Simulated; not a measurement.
AlOCl (started from an entry of an open crystallographic database), relaxed with r2SCAN+rVV10 in a plane-wave code. Space group Pmmn (No. 59), orthorhombic; conventional cell a = 3.143 Å, b = 3.611 Å, c = 7.784 Å, 14.72 Å³ an atom. Around Al lie 4 O at 1.86–1.98 Å and 2 Cl at 2.29 Å; around Cl lie 2 Al at 2.29 Å; around O lie 4 Al at 1.86–1.98 Å.

The axes x, y and z are those of this cell:
```yaml
crystal:
  lattice:
    - [3.14256, 0.00000, 0.00000]
    - [0.00000, 3.61078, 0.00000]
    - [0.00000, 0.00000, 7.78405]
  atoms:
    - { symbol: Al, position: [0.00000, 0.50000, 0.10561] }
    - { symbol: Al, position: [0.50000, 0.00000, 0.89439] }
    - { symbol: Cl, position: [0.50000, 0.50000, 0.32043] }
    - { symbol: Cl, position: [0.00000, 0.00000, 0.67957] }
    - { symbol: O, position: [0.50000, 0.50000, 0.95041] }
    - { symbol: O, position: [0.00000, 0.00000, 0.04959] }
```

Unstrained: The PBE gap is indirect, 5.860 eV (k = (0.422, 0, -1/2) to Γ), below the direct gap of 6.106 eV at Γ. r2SCAN gives an indirect gap of 6.702 eV, from k = (0.422, 0, -1/2) to Γ; the least direct gap is 6.960 eV at Γ. HSE06 gives an indirect gap of 7.415 eV, from k = (0.422, 0, -1/2) to Γ; the least direct gap is 7.607 eV at Γ. Meshes: PBE 8×8×4, r2SCAN 8×8×4, HSE06 6×4×2. Strains are changes of length per length, and xy shears are angles. After each strain the atoms were relaxed again with r2SCAN+rVV10 within the symmetry that the strain leaves, so tilts or polar shifts that break it weren't tested; points keep the names that they have in the unstrained zone. No spin polarisation and no zero-point or thermal motion.

Q: Apply xy shear, engineering strain (angle) +1.69 %. How far does the gap move, against the unstrained cell?

A: PBE: the gap goes from 5.860 to 5.855 eV (-0.005 eV). r2SCAN: the gap goes from 6.702 to 6.698 eV (-0.004 eV). HSE06: the gap goes from 7.415 to 7.410 eV (-0.005 eV).

Q: Apply uniaxial +5.19 % along z, other directions held. How far does the gap move, against the unstrained cell?

A: PBE: the gap goes from 5.860 to 5.789 eV (-0.071 eV); the edges go from (0.422, 0, -1/2) → Γ to (0.448, 0, -1/2) → Γ. r2SCAN: the gap goes from 6.702 to 6.618 eV (-0.084 eV); the edges go from (0.422, 0, -1/2) → Γ to (0.448, 0, -1/2) → Γ. HSE06: the gap goes from 7.415 to 7.326 eV (-0.089 eV); the edges go from (0.422, 0, -1/2) → Γ to (0.448, 0, -1/2) → Γ.

Q: Apply epitaxial +5.45 % in the xy plane, free normal strain -3.17 %. How far does the gap move, against the unstrained cell?

A: PBE: the gap goes from 5.860 to 4.950 eV (-0.910 eV); it turns from indirect ((0.422, 0, -1/2) → Γ) to direct (Γ). r2SCAN: the gap goes from 6.702 to 5.778 eV (-0.924 eV); it turns from indirect ((0.422, 0, -1/2) → Γ) to direct (Γ). HSE06: the gap goes from 7.415 to 6.499 eV (-0.916 eV); it turns from indirect ((0.422, 0, -1/2) → Γ) to direct (Γ).

Where an edge lies off the special points, it is a point of the mesh or the k point where a search put PBE's edge or least direct gap, reused for the other functionals, whose own edges may lie a little apart.

Coordinates of k points refer to the reciprocal vectors of the primitive cell of the runs.

The meshes of the hybrids are coarse, so their gaps aren't converged to the digits shown.

Wall-clock times with 6 atoms in the input: PBE single point (4 runs), 5.1 to 6.6 s each; r2SCAN single point (4 runs), 12 to 17 s each; HSE06 single point (4 runs), 62 to 69 s each. They ran on 4 threads of Arm Neoverse N1. Launch command: `dft run input.yaml --threads 4 --pin off --max-ram 4608MiB --backend cpu --events-out ev --progress --plain --runs-dir out`. Each time covers all that its run computed. The hosts were shared, so the times are rough. The program was a development build.
